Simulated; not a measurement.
**RbO: one input, then a changed one**

The cell is COD entry 9008990, as deposited and not checked against the literature; nothing was relaxed. Its inner coordinates are ideal values, not refined ones.

First run: DFT, PBE, all-electron PAW with datasets made for the crystal, scalar-relativistic.

Command: `dft run input.yaml --threads 1 --pin off --max-ram 4096MiB --backend cpu --events-out ev --progress --plain --runs-dir out` The run took 74 s on 1 thread of Arm Neoverse V2 (shared host), peak memory 1.4 GiB.

```yaml
crystal:
  lattice:
    - [-2.1005, 2.9915, 3.5375]
    - [2.1005, -2.9915, 3.5375]
    - [2.1005, 2.9915, -3.5375]
  atoms:
    - { symbol: Rb, position: [0.25, 0.25, 0.0] }
    - { symbol: Rb, position: [0.75, 0.75, 0.0] }
    - { symbol: O, position: [0.625, 0.0, 0.625] }
    - { symbol: O, position: [0.375, 0.0, 0.375] }
kpoints:
  mp_grid: { grid: [8, 8, 8] }
  band_path:
    path:
      - [0.0, 0.0, 0.0]
      - [0.5, 0.5, -0.5]
      - [0.3381439449, 0.6618560551, -0.3381439449]
      - [-0.3381439449, 0.3381439449, 0.3381439449]
      - [0.0, 0.0, 0.0]
      - [0.4287825494, -0.4287825494, 0.4287825494]
      - [0.5712174506, 0.4287825494, -0.4287825494]
      - [0.5, 0.5, -0.5]
      - [0.0, 0.0, 0.0]
    npoints: 8
scf:
  occupations: { method: fermi_dirac, width: 0.01 }
hamiltonian:
  xc: pbe
  pseudopotentials: { kind: all_electron, datasets: crystal }
output:
  forces: true
  stress: true
  eigenvalues: true
  efg: { contact_densities: true }
```

Result: converged; pressure 1.25 GPa; largest force 0.353 eV/Å; gap on the k mesh 1.78 eV; 9 SCF iterations.

The input is then changed:

```diff
@@ -28,4 +28,5 @@
   xc: pbe
   pseudopotentials: { kind: all_electron, datasets: crystal }
+  dispersion: d3bjatm
 output:
   forces: true
```

**Question.** Predict the outcome of the changed run.

**Answer.** It converged; pressure 0.22 GPa; largest force 0.352 eV/Å; gap on the k mesh 1.78 eV; 9 SCF iterations.
